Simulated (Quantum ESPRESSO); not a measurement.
**ZrGeS under changes of volume**

One of the cells (17.572 Å³/atom); the others are scaled copies at fixed shape and fractional positions:

```xyz
6
Lattice="3.6260 0.0000 0.0000 0.0000 3.6260 0.0000 0.0000 0.0000 8.0190" Properties=species:S:1:pos:R:3 pbc="T T T"
Zr    1.8130    0.0000    5.8058
Zr    0.0000    1.8130    2.2132
Ge    1.8130    1.8130    0.0000
Ge    0.0000    0.0000    0.0000
S     1.8130    0.0000    3.0312
S     0.0000    1.8130    4.9878
```

| Property | Result |
| --- | --- |
| Program | Quantum ESPRESSO 7.5 |
| Functional | PBEsol |
| Potentials or basis | GBRV 1.5 PBEsol |
| Cutoff | 612 eV |
| Density cutoff | 4898 eV |
| k mesh | 7 × 7 × 4 |
| Occupations | fermi-dirac, width 0.05 eV |
| Spin | no spin polarisation |

```tsv
volume (Å³/atom)	energy over the lowest point (meV/atom)	pressure (GPa)	largest force (eV/Å)
16.518	14.80	6.5	0.191
16.869	?	?	?
17.221	0.00	0.4	0.150
17.572	1.98	-2.2	0.130
17.924	9.38	-4.6	0.112
18.275	21.65	-6.7	0.095
18.626	38.29	-8.5	0.079
```

Q: What does the run at 16.869 Å³/atom give?

A: Energy over the lowest point 4.03 meV/atom; pressure 3.3 GPa; largest force 0.170 eV/Å.

Worked out: A Birch-Murnaghan fit of order 3 (a polynomial in V^(-2/3)) to the other rows has its minimum at 17.28 Å³/atom with B0 = V·E''(V) = 133 GPa and B' = 4.2 at fixed shape and positions, which overstates the stiffness. It gives 4.06 meV/atom at 16.869 Å³/atom, against the run's 4.03, and -dE/dV = 3.3 GPa, against 3.3.

Energies are extrapolated to zero smearing.

Time and hardware: 7 timed runs behind this (PBEsol single point; inputs of 6 atoms) took 57 to 67 s of wall time each (median 64 s), on 2 MPI ranks of Arm Neoverse V1. Launch command: `OMP_NUM_THREADS=1 mpirun -n 2 pw.x -nk 2 -in pw.in > pw.out`. The hosts were shared with other jobs, which can slow a run.
